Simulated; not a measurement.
# BPO4: a jump of H

All numbers below come from DFT PBE, scalar-relativistic, plane waves, PAW. Settings: 420 eV cutoff, 2×2×2 k-mesh, shifted by half a step, Gaussian smearing of 0.02 eV, no spin polarisation.

In a supercell of 24 host sites with charge -1, interstitial H hops to an equivalent place, moving 1.92 Å between the relaxed ends. Climbing-image nudged elastic band at fixed cell with images 0 (start) to 6 (end), the path measured over all atoms, converged to 0.05 eV/Å; the order of the saddle wasn't checked, and the small cell leaves errors of about a tenth of an eV. Zero-point motion and tunnelling, which matter for H, are left out.

Start:

```xyz
25
Lattice="4.4355 -4.4355 0.0000 -4.4355 -4.4355 0.0000 0.0000 0.0000 -6.7077" Properties=species:S:1:pos:R:3 pbc="T T T"
B     0.1836   -2.1862   -1.8158
B     2.2178   -4.4827   -4.9709
B    -0.0390   -6.6102   -1.5693
B    -2.2779   -4.3942   -5.0584
P     2.5305   -2.0833   -3.5269
P    -0.0230   -0.0241   -6.7024
P    -2.2289   -2.2306   -3.3147
P     0.0485   -4.3877   -0.0054
O    -1.0538   -1.6281   -2.5246
O     1.1555   -3.8298   -5.7881
O    -1.1518   -5.9879   -2.1895
O    -3.3542   -3.7847   -5.8470
O     2.8271   -3.5614   -4.0971
O     0.6333   -1.1022   -0.8771
O    -1.6599   -3.3874   -4.1667
O     0.6533   -5.6331   -0.7014
O     3.2677   -5.0972   -5.8791
O     1.1978   -2.6670   -2.6483
O    -1.2132   -4.8648   -5.9783
O     1.0438   -7.2027   -2.4439
O    -0.3977   -3.2863   -0.9726
O     1.5862   -5.5936   -4.2377
O    -0.6282   -7.7442   -0.8118
O    -2.8577   -5.4699   -4.2979
H    -0.7796   -6.0971   -4.2574
```

Atom 25 jumps to (0.780, -7.209, -4.257) Å.

Task: Give the energy along the band and the structure at its top.

Result:
```
image path (Å) E − E(0) (eV) H x (Å) H y (Å) H z (Å) force on H (eV/Å)
    0      0.00          0.000   -0.780   -6.097   -4.257               0.01
    1      0.48          0.200   -0.587   -6.271   -4.100               0.72
    2      0.95          1.094   -0.318   -6.512   -4.002               2.54
    3      1.43          2.576    0.000   -6.653   -4.012               0.01
    4      1.90          1.094    0.318   -6.795   -4.002               2.54
    5      2.38          0.200    0.587   -7.036   -4.100               0.72
    6      2.85          0.000    0.780   -7.209   -4.257               0.01
```

Barrier 2.58 eV. Image 3:
```xyz
25
Lattice="4.4355 -4.4355 0.0000 -4.4355 -4.4355 0.0000 0.0000 0.0000 -6.7077" Properties=species:S:1:pos:R:3 pbc="T T T"
B     0.0000   -2.2178   -1.9222
B     2.2178   -4.4355   -5.0338
B     0.0000   -6.6533   -1.4854
B    -2.2178   -4.4355   -5.0718
P     2.5011   -2.2162   -3.3987
P    -0.0656   -0.0923   -6.7348
P    -2.5011   -2.2193   -3.3987
P     0.0656   -4.3433   -0.0271
O    -1.1504   -1.6966   -2.6646
O     1.2082   -3.7281   -5.8896
O    -1.1314   -6.0404   -2.1864
O    -3.3361   -3.9980   -5.8960
O     2.8796   -3.5020   -4.1878
O     0.4925   -1.1224   -1.0142
O    -1.8162   -3.3176   -4.2606
O     0.6601   -5.5957   -0.6998
O     3.2273   -5.1430   -5.8896
O     1.1504   -2.7390   -2.6646
O    -1.0994   -4.8731   -5.8960
O     1.1314   -7.2662   -2.1864
O    -0.4925   -3.3131   -1.0142
O     1.5560   -5.3690   -4.1878
O    -0.6601   -7.7109   -0.6998
O    -2.6194   -5.5534   -4.2606
H     0.0000   -6.6533   -4.0119
```

Cost: 1 run of about 6.6 core-minutes, on Intel Xeon (Ice Lake) (shared hosts).